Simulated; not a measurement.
# InTe: band structure with LDA

The system is InTe.

```
Te In
1.0
     0.00000    3.08000    3.08000
     3.08000    0.00000    3.08000
     3.08000    3.08000    0.00000
Te In
1 1
Direct
  0.50000 0.50000 0.50000
  0.00000 0.00000 0.00000
```

- Program: an electronic-structure code
- Task: band structure
- Functional: LDA
- Potentials or basis: all-electron LAPW, scalar-relativistic
- Cutoff: 199 eV (chosen from the basis error)
- Basis error allowed: 0.001 eV/atom
- k mesh: 8 × 8 × 8
- Occupations: fermi-dirac, width 0.05 eV
- Spin: no spin polarisation

* Pressure: -1.3 GPa
* Band gap along the path: none (metal or under the smearing width)

Levels at the corners of the path, in eV from the Fermi level:
```
point  band 20  band 21  band 22  band 23  band 24  band 25  band 26  band 27
    Γ    -2.46    -1.66    -1.66    -1.66     5.18     5.18     5.18     5.58
    X    -5.30    -4.19    -3.31    -3.31     2.74     6.76     6.76     7.92
    W    -5.62    -4.47    -4.47     0.25     2.47     5.27     5.27     8.01
    K    -5.84    -4.86    -2.78    -1.53     3.97     4.67     5.70     6.68
    Γ    -2.46    -1.66    -1.66    -1.66     5.18     5.18     5.18     5.58
    L    -7.09    -1.39    -1.39     1.01     1.88     1.88     1.98     8.58
    U    -5.84    -4.86    -2.78    -1.53     3.97     4.67     5.70     6.68
    W    -5.62    -4.47    -4.47     0.25     2.47     5.27     5.27     8.01
```

Run time: 14 s on 1 thread of Arm Neoverse V1 (shared host), peak memory 0.3 GiB.

Caveat: spin-orbit coupling is left out, which moves the levels of the heavy elements.
